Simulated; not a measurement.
A crystal relaxed with r2SCAN in a PAW code has space group P-3m1 (No. 164) and a = 4.262 Å, c = 6.733 Å.

```
atom  site       x       y       z
  Mg    1a  0.0000  0.0000  0.0000
  Mg    2d  0.3333  0.6667  0.6420
  Xx    2d  0.3333  0.6667  0.2331
```

The r2SCAN gap is indirect, 1.42 eV (Γ to K), below the direct gap of 1.69 eV at Γ. With HSE06 the valence top lies at Γ and the conduction bottom at K, 1.54 eV higher; the smallest vertical gap, at Γ, is 1.73 eV. A second conduction valley, at k = (0, 0.443, 1/3), lies only 5 meV higher, so their order isn't settled. Meshes: r2SCAN 12×12×4, HSE06 6×6×2.

Question: Which element is Xx?
A. As
B. P
C. N
D. Sb

Answer: A. Xx is As: Mg3As2 (started from an entry of an open crystallographic database). Mg is surrounded by 6 As at 2.92 Å; Mg is surrounded by 4 As at 2.60–2.75 Å; As is surrounded by 7 Mg at 2.60–2.92 Å.

(Simulation; spin polarisation is off.)

Spin-orbit coupling is left out.

Where an edge lies off the special points, it is a point of the mesh or the k point where a search put PBE's edge or least direct gap, reused for the other functionals, whose own edges may lie a little apart.

Coordinates of k points refer to the reciprocal vectors of the primitive cell of the runs.

The meshes of the hybrids are coarse, so their gaps aren't converged to the digits shown.

Timing: 6 timed runs behind this (inputs of 5 atoms) needed 13 to 86 s of wall time each (median 25 s), on one thread of AMD EPYC 7R13 (Zen 3), plus one NVIDIA H100 GPU for one of the runs. Of these: PBE band structure, 18 s on one thread; HSE06 single point, 86 s on one NVIDIA H100 GPU, with one thread. Each time covers all that its run computed. The hosts were shared with other jobs. The program was a development build.
